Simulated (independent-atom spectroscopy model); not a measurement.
BaEu₂NiO₅: photon attenuation

Material: BaEu₂NiO₅, density 7.518 g/cm³ (from a cell in the Crystallography Open Database). Mixture-rule values, computed from tabulated elemental coefficients (Elam et al. 2002): photoabsorption, coherent and incoherent scattering.

| hν (keV) | μ/ρ (cm²/g) | half-value layer (mm) | photo (%) | coherent (%) | incoherent (%) |
| --- | --- | --- | --- | --- | --- |
| 17.48 | 46.59 | 0.0198 | 96.6 | 3.2 | 0.2 |
| 19.7 | 33.90 | 0.0272 | 96.0 | 3.8 | 0.3 |
| 30 | 11.00 | 0.0838 | 92.4 | 6.6 | 1.0 |
| 50 | 13.24 | 0.0696 | 96.6 | 2.5 | 0.9 |
| 59.54 | 8.415 | 0.110 | 95.6 | 3.0 | 1.4 |
| 102 | 2.071 | 0.445 | 89.5 | 5.0 | 5.5 |
| 140.5 | 0.9253 | 0.996 | 81.9 | 6.3 | 11.8 |
| 300 | 0.1959 | 4.71 | 47.1 | 7.4 | 45.6 |
| 441 | 0.1183 | 7.79 | 28.4 | 5.8 | 65.8 |
